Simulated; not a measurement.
ScAu2 under changes of volume

One of the cells (18.375 Å³/atom); the others are scaled copies at fixed shape and fractional positions:

```
Au Sc
1.0
    -1.77209    1.77209    4.38851
     1.77209   -1.77209    4.38851
     1.77209    1.77209   -4.38851
Au Sc
2 1
Cartesian
  0.0000 0.0000 2.9569
  0.0000 0.0000 5.8201
  0.0000 0.0000 0.0000
```

The cell comes from a database or a generator and needn't be the stable form of this composition.

```yaml
Program: an electronic-structure code
Functional: PBE
Potentials_or_basis: built-in PAW
Cutoff: "420 eV (not typed: the program's choice for these potentials)"
k_mesh: 11 × 11 × 11
Occupations: fermi-dirac, width 0.05 eV
Spin: no spin polarisation
```

```csv
volume (Å³/atom),energy over the lowest point (meV/atom),pressure (GPa),largest force (eV/Å)
17.273,48.71,11.8,0.073
17.640,25.83,8.2,0.049
18.008,?,?,?
18.375,2.29,2.3,0.003
18.743,0.00,-0.2,0.019
19.110,3.09,-2.4,0.039
19.478,10.95,-4.4,0.059
```

Q: What does the run at 18.008 Å³/atom give?

A: Energy over the lowest point 10.64 meV/atom; pressure 5.1 GPa; largest force 0.025 eV/Å.

Worked out: A Birch-Murnaghan fit of order 3 (a polynomial in V^(-2/3)) to the other rows has its minimum at 18.71 Å³/atom with B0 = V·E''(V) = 120 GPa and B' = 5.1 at fixed shape and positions, which overstates the stiffness. It gives 10.62 meV/atom at 18.008 Å³/atom, against the run's 10.64, and -dE/dV = 5.1 GPa, against 5.1.

Energies are extrapolated to zero smearing.

Cost: 7 timed runs behind this (PBE single point; inputs of 3 atoms) needed 4.5 to 7.7 s of wall time each (median 4.7 s), on 2 threads of Arm Neoverse V1. Launch command: `dft run input.yaml --threads 2 --pin off --max-ram 5120MiB --backend cpu --events-out ev --progress --plain --runs-dir out`. The hosts were shared, so the times are rough. The program was a development build.
